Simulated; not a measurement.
Li interstitial in GdTiSi

All numbers are calculated (r2SCAN, collinear spin, no spin-orbit coupling; PAW set soft_2, 500 eV, k-mesh 3×3×3), not measured.

The relaxed host crystal (no gap at this level of theory):

```
Gd Ti Si
1.0
     4.02327    0.00000    0.00000
     0.00000    4.02327    0.00000
     0.00000    0.00000    7.78817
Gd Ti Si
2 2 2
Cartesian
  2.0116 0.0000 5.0426
  0.0000 2.0116 2.7455
  0.0000 0.0000 0.0000
  2.0116 2.0116 0.0000
  2.0116 0.0000 1.7942
  0.0000 2.0116 5.9940
```

Supercell of 24 atoms, rows of the matrix [[0,2,0],[-2,0,0],[1,-1,1]] times the cell vectors; Li interstitial at (0.000, 0.000, 0.500) in fractions of the cell above. Atoms are relaxed at the host's cell, from a start shaken by 0.05 Å near the defect.

Distances from the added Li (Å), by shell of the perfect crystal:

```csv
shell,perfect crystal,"relaxed, charge 0"
4 Gd,2.32,2.57
4 Si,2.91,2.81
```

| charge | moment of the cell (μB) | moment on Li (μB) | gap of the cell on the mesh (eV) |
| --- | --- | --- | --- |
| 0 | 53.55 | 0.08 | 0.00 |

Formation energy of the neutral defect: 1.81 eV, taking atoms from and to the elements' standard states (no corrections for gases), so it belongs to those chemical potentials alone.

Caveats: Gd without a U keeps its half-filled shell, but its 4f levels lie too near the Fermi level; open f or d shells may hold a state above the lowest; small supercell, so energies and levels can be off by tenths of an eV; one random start near the defect, so other minima are possible.

Wall time of the runs, where recorded: r2SCAN single point (24 atoms), 61 s; r2SCAN cell relaxation (2 runs, 6 atoms), 64 to 65 s each; r2SCAN relaxation (25 atoms), 15 min. They ran on 8 threads of Arm Neoverse V2. Launch command: `dft run input.yaml --threads 8 --pin off --max-ram 14336MiB --backend cpu --events-out ev --progress --plain --runs-dir out`. Each time covers all that its run computed. The machines were shared, so the times are rough. The program was a development build.
